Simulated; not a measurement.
**BiRh: structure and electronic properties**

One table from this session's results is given with a row withheld; the runs are named, their logs left out.

Program: an electronic-structure code. Level of theory: DFT PBE, scalar-relativistic, plane waves, PAW. These are calculated values, not measurements.

## The structure to begin with

Symmetry: P6_3/mmc, No. 194, hexagonal system. The conventional cell has a = 4.094 Å, b = 4.094 Å, c = 5.663 Å, α = 90.00°, β = 90.00°, γ = 120.00°. Bi (site symmetry -6m2) is surrounded by 6 Rh at 2.76 Å. Rh (site symmetry -3m) is surrounded by 6 Bi at 2.76 Å and 2 Rh at 2.83 Å.

Coordinates:

```cif
data_structure
_symmetry_space_group_name_H-M 'P6_3/mmc'
_symmetry_Int_Tables_number 194
_cell_length_a 4.0940
_cell_length_b 4.0940
_cell_length_c 5.6630
_cell_angle_alpha 90.000
_cell_angle_beta 90.000
_cell_angle_gamma 120.000
_cell_volume 82.20
loop_
_atom_site_label
_atom_site_type_symbol
_atom_site_symmetry_multiplicity
_atom_site_Wyckoff_symbol
_atom_site_fract_x
_atom_site_fract_y
_atom_site_fract_z
_atom_site_occupancy
Bi1 Bi 2 c 0.33333 0.66667 0.25000 1
Rh1 Rh 2 a 0.00000 0.00000 0.00000 1
```

The structure comes from the Crystallography Open Database.

The first run:

(A quick probe on a coarse mesh, which set the mesh and smearing, is not shown.)

Input file input.yaml:

```yaml
crystal:
  lattice:
    - [4.0940008647, 0.0, 0.0]
    - [-2.0470004323, 3.5455087519, 0.0]
    - [0.0, 0.0, 5.663]
  atoms:
    - { symbol: Bi, position: [0.3333333333, 0.6666666667, 0.25] }
    - { symbol: Bi, position: [0.6666666667, 0.3333333333, 0.75] }
    - { symbol: Rh, position: [0.0, 0.0, 0.0] }
    - { symbol: Rh, position: [0.0, 0.0, 0.5] }
basis:
  ecutwfc: 420
kpoints:
  mp_grid: { grid: [12, 12, 8] }
hamiltonian:
  xc: pbe
scf:
  occupations: { method: gaussian, width: 0.1 }
output:
  forces: true
  stress: true
  eigenvalues: true
relax:
  adjacent_minimum: "off"
  f_tol: 0.005
  max_steps: 80
  cell: { stress_tol: 0.05 }
```

Among the steps run: Full relaxation; Static run: bands, density of states and charges; Level of theory: r2SCAN; Level of theory: PBE with spin-orbit coupling; The same geometry with LDA.

One table of the session follows, with a row left open; its other results are not shown here.

| level | pressure (GPa) |
| --- | --- |
| PBE | 0.0 |
| r2SCAN | -3.2 |
| PBE with spin-orbit coupling | 0.2 |
| LDA | ? |

Estimate the missing values for LDA.

As computed: pressure (GPa): -8.3. In the column «pressure (GPa)» it is the lowest.

All at the geometry relaxed with the first.

Wall times with 4 atoms in the input, where recorded: PBE single point (2 runs), 4.8 to 92 s each; LDA single point, 92 s; PBE cell relaxation, 98 s; r2SCAN single point, 2.8 min; PBE single point with spin-orbit coupling, 6 min. They ran on one thread (processor not recorded). This isn't a like-for-like benchmark. The program was a development build.
